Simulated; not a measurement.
Property card for AlGaN$_{2}$

Level of theory: DFT PBE, scalar-relativistic, plane waves, PAW.

Plane waves to 420 eV, a k mesh through Γ of 9×9×6 on the computed 4-atom cell and Gaussian smearing (0.02 eV); no spin polarisation.

The structure is relaxed at this level of theory with its symmetry kept. Whether it is the stable form of this composition wasn't checked.

Symmetry: P3m1, No. 156, trigonal system. Conventional cell: a = 3.172 Å, b = 3.172 Å, c = 5.143 Å, α = 90.00°, β = 90.00°, γ = 120.00°. Al (site symmetry 3m) is surrounded by 4 N at 1.91 to 1.92 Å. Ga (site symmetry 3m) has 4 N at 1.95 to 1.98 Å as nearest neighbours. Around N (site symmetry 3m) lie 3 Al at 1.92 Å and 1 Ga at 1.98 Å. N (site symmetry 3m) has 1 Al at 1.91 Å and 3 Ga at 1.95 Å as nearest neighbours.

| Item | Value |
| --- | --- |
| Volume per atom | 11.20 Å³ |
| Formation energy from the elements' standard states (uncorrected) | -0.896 eV/atom |
| Kohn–Sham band gap | 2.69 eV, direct at Γ |
| Löwdin character of the top 1 eV of the valence band | N 2p 89 % |
| Löwdin character of the lowest 1 eV of the conduction band | N 2s 39 %, Ga 4s 25 %, N 2p 15 %, Al 3s 10 % |
| Electron masses at the edge by Cartesian direction of the standard setting (m_e; degenerate bands sorted by energy; no spin-orbit coupling) | x: 0.22; y: 0.22; z: 0.22 |
| Hole masses at the edge by Cartesian direction of the standard setting (m_e; degenerate bands sorted by energy; no spin-orbit coupling) | x: 2.3, 0.25; y: 2.2, 0.25; z: 3.4, 3.4 |
| Bulk modulus | 183 GPa |
| Its pressure derivative | 4.1 |
| Electronic dielectric constant xx, yy, zz of the standard setting (independent particles) | 5.3, 5.3, 5.5 |
| Bader charges (e) | Al (1 in the cell) 2.43, Ga (1 in the cell) 1.55, N (1 in the cell) -2.20, N (1 in the cell) -1.78 |

An odd mesh misses points on the zone edge, so a gap read on it can be too wide.

Time and hardware: 14 of the runs behind this took 1.9 to 92 s of wall time each (median 14 s), on one thread of Intel Xeon Platinum 8375C (Ice Lake), where recorded. For example: PBE fixed-volume relaxation (7 runs), 9.8 to 18 s each; PBE cell relaxation, 36 s; PBE single point, 68 s. Launch command of the longest: `dft run input.yaml --threads 1 --pin off --max-ram 2560MiB --backend cpu --events-out ev --progress --plain --runs-dir out`. This isn't a like-for-like benchmark. Some hosts were shared, so the times are rough. The program was a development build.
